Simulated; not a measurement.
CaSiO3 — ⁴³Ca NMR of the central transition

Cell: a Materials Project structure (computed, not necessarily an observed phase), taken as it stands.

```
CELL_PARAMETERS angstrom
6.74048 0.00000 0.00000
1.66342 6.57901 0.00000
1.03901 3.17308 8.80001
ATOMIC_POSITIONS crystal
Ca 0.92222 0.58399 0.66291
Ca 0.07778 0.41601 0.33709
Ca 0.58845 0.23826 0.65081
Ca 0.41155 0.76174 0.34919
Ca 0.76349 0.74315 0.00041
Ca 0.23651 0.25685 0.99959
Si 0.03862 0.02402 0.70040
Si 0.96138 0.97598 0.29960
Si 0.27004 0.77208 0.98404
Si 0.72996 0.22792 0.01596
Si 0.38710 0.66513 0.70546
Si 0.61290 0.33487 0.29455
O 0.23789 0.90550 0.61386
O 0.76211 0.09450 0.38614
O 0.95304 0.27316 0.59833
O 0.04696 0.72684 0.40167
O 0.85594 0.89258 0.73732
O 0.14406 0.10743 0.26268
O 0.13424 0.00428 0.86350
O 0.86576 0.99572 0.13650
O 0.61211 0.15944 0.90731
O 0.38789 0.84056 0.09269
O 0.87106 0.40168 0.93878
O 0.12894 0.59832 0.06122
O 0.73601 0.52590 0.25766
O 0.26399 0.47410 0.74234
O 0.41866 0.37781 0.40621
O 0.58134 0.62219 0.59379
O 0.54979 0.30992 0.13621
O 0.45021 0.69008 0.86379
```

Sites (sets of like atoms) are named by element and the number of their first atom in this list.

All values are calculated (DFT, PBE, plane waves and PAW, scalar-relativistic, 420 eV cutoff, Γ-centred 3×3×2 k-points, fixed occupations), not measured.

⁴³Ca has I = 7/2 and Q = -40.80 mb (Pyykkö 2018); at 28.2 T its Larmor frequency is ν₀ = 80.9 MHz. Only the quadrupole interaction is simulated: positions count from each site's isotropic chemical shift, and J coupling is left out, as are shift anisotropy and dipolar coupling, which fast spinning averages.

**Question.** Simulate the second-order pattern (fast magic-angle spinning, Gaussian broadening 0.06 kHz) of site Ca3 (6 O at 2.30–2.63 Å; also 1 O at 3.01 Å).

**Answer.** The calculation gives C_Q = -3.78 MHz and η = 0.99, so ν_Q = 0.270 MHz and the centre of gravity lies at -7.41 ppm (-0.599 kHz).

offset (kHz), height and a bar:
```
   -1.382          0 
   -1.319          6 ##
   -1.256         16 #####
   -1.193         17 #####
   -1.129         18 #####
   -1.066         19 ######
   -1.003         21 ######
   -0.939         23 #######
   -0.876         25 #######
   -0.813         29 #########
   -0.750         51 ###############
   -0.686         90 ###########################
   -0.623        100 ##############################
   -0.560         66 ####################
   -0.496         51 ###############
   -0.433         44 #############
   -0.370         39 ############
   -0.307         35 ##########
   -0.243         32 ##########
   -0.180         29 #########
   -0.117         28 ########
   -0.053         25 #######
    0.010         10 ###
    0.073          0
```

Run time: the run behind this (30 atoms in its input) took 9.3 min of wall time on one thread of Arm Neoverse V2. Launch command: `dft run input.yaml --threads 1 --pin off --max-ram 3072MiB --backend cpu --events-out ev --progress --plain --runs-dir out`. The host was shared, so the time is rough. The program was a development build.
